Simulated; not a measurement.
## NbTlWO6: field gradients at two levels of theory

Cell: a computed structure from the Materials Project (it need not be an observed phase).

```yaml
crystal:
  lattice:
    - [-3.70104, 3.73586, 5.27401]
    - [3.70104, -3.73586, 5.27401]
    - [3.70104, 3.73586, -5.27401]
  atoms:
    - { symbol: Nb, position: [0.50000, 0.50000, 0.00000] }
    - { symbol: Nb, position: [0.00000, 0.50000, 0.50000] }
    - { symbol: Tl, position: [0.62366, 0.87366, 0.75000] }
    - { symbol: Tl, position: [0.37634, 0.12634, 0.25000] }
    - { symbol: W, position: [0.00000, 0.50000, 0.00000] }
    - { symbol: W, position: [0.00000, 0.00000, 0.50000] }
    - { symbol: O, position: [0.05923, 0.80923, 0.25000] }
    - { symbol: O, position: [0.68530, 0.43530, 0.25000] }
    - { symbol: O, position: [0.06044, 0.81820, 0.62397] }
    - { symbol: O, position: [0.69423, 0.43647, 0.87603] }
    - { symbol: O, position: [0.69423, 0.81820, 0.25776] }
    - { symbol: O, position: [0.06044, 0.43647, 0.24224] }
    - { symbol: O, position: [0.94077, 0.19077, 0.75000] }
    - { symbol: O, position: [0.31470, 0.56470, 0.75000] }
    - { symbol: O, position: [0.93956, 0.18180, 0.37603] }
    - { symbol: O, position: [0.30577, 0.56353, 0.12397] }
    - { symbol: O, position: [0.30577, 0.18180, 0.74224] }
    - { symbol: O, position: [0.93956, 0.56353, 0.75776] }
```

Atoms are numbered from 1 in the order listed; like atoms form one site, named after its first atom.

First run. All values are calculated (DFT, PBE, plane waves and PAW, scalar-relativistic, 420 eV cutoff, Γ-centred 5×5×5 k-points, Fermi–Dirac smearing 0.02 eV), not measured.

```
site  atom  V_zz (10²¹ V/m²)     η
  Nb     1             -5.11  0.46
  Tl     3              0.28  0.61
   W     5             12.22  0.38
  O7     7              3.33  0.10
  O8     8             0.039  0.25
  O9     9             -1.70  0.82
```

Second run. The same atoms and settings, except that the functional is r2SCAN and the cutoff is 500 eV.

Problem. What does the second run give?

Solution. 

```json
{"site": "Nb", "atom": "1", "V_zz": "-5.10", "η": "0.44", "change of V_zz": "+0.01"}
{"site": "Tl", "atom": "3", "V_zz": "0.26", "η": "0.52", "change of V_zz": "-0.02"}
{"site": "W", "atom": "5", "V_zz": "12.26", "η": "0.37", "change of V_zz": "+0.04"}
{"site": "O7", "atom": "7", "V_zz": "3.60", "η": "0.11", "change of V_zz": "+0.27"}
{"site": "O8", "atom": "8", "V_zz": "0.19", "η": "0.26", "change of V_zz": "–"}
{"site": "O9", "atom": "9", "V_zz": "-1.83", "η": "0.94", "change of V_zz": "-0.13"}
```

The largest change of V_zz along a kept axis is on O7, from 3.33 to 3.60. In per cent, |V_zz| changes by 0 on Nb, 0 on W, +8 on O (all sites that start above 0.5). On O8 the largest principal value lies along another axis in the second run, so the two V_zz can't be compared directly.

Spin–orbit coupling is left out, which by the program's warning shifts gradients at and beside heavy atoms such as Tl by some per cent, and by up to a factor of two.
For the first run: At this cell the principal stresses reach 5 GPa in size with PBE, which can matter for small gradients. The largest force is 0.4 eV/Å, so the atoms aren't at the calculated equilibrium and relaxing them would move these values.
For the second run: At this cell the r2SCAN pressure is -8 GPa, so with r2SCAN the cell would shrink if it were relaxed. The entry's cell may itself be off. The largest force is 0.7 eV/Å, so the atoms aren't at the calculated equilibrium and relaxing them would move these values.

Cost: of two timed runs behind this (inputs of 18 atoms), the shorter took 78 s of wall time and the longer 2.6 min, on one thread of Arm Neoverse V1. Launch command: `dft run input.yaml --threads 1 --pin off --max-ram 2560MiB --backend cpu --events-out ev --progress --plain --runs-dir out`. The hosts were shared, so the times are rough. The program was a development build.
